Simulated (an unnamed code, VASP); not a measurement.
NaHF2 in VASP and in the unnamed code

Contents of INCAR:

```
ALGO = Fast ; EDIFF = 1E-7
ENCUT = 520 ; GGA = PE
ISIF = 2 ; ISMEAR = 0
LASPH = True ; LCHARG = False
LREAL = False ; LWAVE = False
NBANDS = 19 ; NELM = 60
PREC = Accurate ; SIGMA = 0.02
```

KPOINTS

```
k-points
0
Gamma
  9 9 9
```

File POSCAR:

```
NaHF2
1.0
    1.6980937191      0.9803948659      4.8357443713
   -1.6980937191      0.9803948659      4.8357443713
    0.0000000000     -1.9607897317      4.8357443713
Na H F
1 1 2
Direct
    0.0000000000      0.0000000000      0.0000000000
    0.5000000000      0.5000000000      0.5000000000
    0.4130486160      0.4130486160      0.4130486160
    0.5869513840      0.5869513840      0.5869513840
```

Input for the unnamed code:

```yaml
crystal:
  lattice:
    - [1.6980937191, 0.9803948659, 4.8357443713]
    - [-1.6980937191, 0.9803948659, 4.8357443713]
    - [0.0, -1.9607897317, 4.8357443713]
  atoms:
    - { symbol: Na, position: [0.0, 0.0, 0.0] }
    - { symbol: H, position: [0.5, 0.5, 0.5] }
    - { symbol: F, position: [0.413048616, 0.413048616, 0.413048616] }
    - { symbol: F, position: [0.586951384, 0.586951384, 0.586951384] }
basis:
  ecutwfc: 420
kpoints:
  mp_grid: { grid: [9, 9, 9] }
hamiltonian:
  xc: pbe
scf:
  occupations: { method: gaussian, width: 0.02 }
output:
  forces: true
  stress: true
  eigenvalues: true
  populations: true
```

Alike in both runs: task single point; functional PBE; k mesh 9 × 9 × 9; occupations gaussian, width 0.02 eV; no spin polarisation.

|  | VASP | unnamed code |
| --- | --- | --- |
| version | VASP 6.6.1 | unnamed code |
| potentials or method | VASP PAW PBE potentials, release 64 (Na_pv, H, F) | scalar-relativistic, plane waves, PAW |
| plane-wave cutoff (eV) | 520 | 420 |
| valence electrons in the cell | 22 | 24 |

|  | VASP | unnamed code | unnamed code less VASP |
| --- | --- | --- | --- |
| gap on the k mesh at the Fermi level (eV) | 6.62 | 6.64 | +0.023 |
| least direct gap on the mesh (eV) | 6.85 | 6.87 | +0.022 |
| pressure (GPa) | -3.5 | -3.4 | +0.12 |
| largest component of the traceless stress (GPa) | 12.45 | 12.68 | +0.226 |
| rms of the force components (eV/Å) | 0.908 | 0.918 | +0.0098 |

Atom by atom the forces differ by 0.010 eV/Å (rms over components). The functional is the same, so the differences come from potentials, cutoffs and numerics. The two sets of potentials don't hold the same shells in valence.

Caveats: an odd mesh through Γ misses points on the zone boundary, where band edges often lie; forces of over 1 eV/Å show positions far from the minimum, so gaps and moduli don't describe the material at rest.

Time and hardware:

|  | VASP | unnamed code |
| --- | --- | --- |
| wall time | not given | 4.1 s |
| run on | 1 core | 1 thread |
| processor | AMD EPYC 9R45 (Zen 5) | not recorded |
| launch command | `mpirun -np 1 vasp_std > vasp.out` | `dft run input.yaml --threads 1 --pin off --max-ram 1331MiB --backend cpu --events-out ev --progress --plain --runs-dir out` |

Each run was timed once on a shared host, so it is rough. A run may also have computed things that aren't shown. The unnamed code was a development build. These times show the scale of the cost.
